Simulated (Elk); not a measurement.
**CsH under changes of volume**

One of the cells (32.401 Å³/atom); the others are scaled copies at fixed shape and fractional positions:

```
CELL_PARAMETERS angstrom
0.00000 3.18800 3.18800
3.18800 0.00000 3.18800
3.18800 3.18800 0.00000
ATOMIC_POSITIONS crystal
Cs 0.00000 0.00000 0.00000
H 0.50000 0.50000 0.50000
```

| Quantity | Value |
| --- | --- |
| Program | Elk 11.2.3 (patched build) |
| Functional | PBEsol |
| Potentials or basis | APW+lo converged |
| rgkmax | 10 |
| k mesh | 7 × 7 × 7 |
| Occupations | fermi-dirac, width 0.05 eV |
| Spin | no spin polarisation |

```csv
volume (Å³/atom),energy over the lowest point (meV/atom),gap on the mesh (eV)
30.457,0.00,2.34
31.105,0.26,2.36
31.753,?,?
32.401,3.10,2.41
33.049,5.53,2.43
33.697,8.56,2.45
34.345,12.11,2.46
```

Question: What does the run at 31.753 Å³/atom give?

Answer: Energy over the lowest point 1.32 meV/atom; gap on the mesh 2.39 eV.

Worked out: A Birch-Murnaghan fit of order 3 (a polynomial in V^(-2/3)) to the other rows has its minimum at 30.58 Å³/atom with B0 = V·E''(V) = 10.1 GPa and B' = 3.9. It gives 1.32 meV/atom at 31.753 Å³/atom, against the run's 1.32. A straight line through the other rows of the gap, of slope 1.05 eV per unit of ln V (its deformation potential), gives 2.38 eV, against the run's 2.39.

Energies are extrapolated to zero smearing.

Caveats: spin-orbit coupling is left out, which moves the levels of the heavy elements; an odd mesh through Γ misses points on the zone boundary, where band edges often lie.

Run times: 7 timed runs behind this (PBEsol equation of state; inputs of 2 atoms) took 80 s to 1.7 min of wall time each (median 93 s), on 2 threads of Arm Neoverse V1. Launch command: `OMP_NUM_THREADS=2 elk`. The hosts were shared with other jobs, which can slow a run.
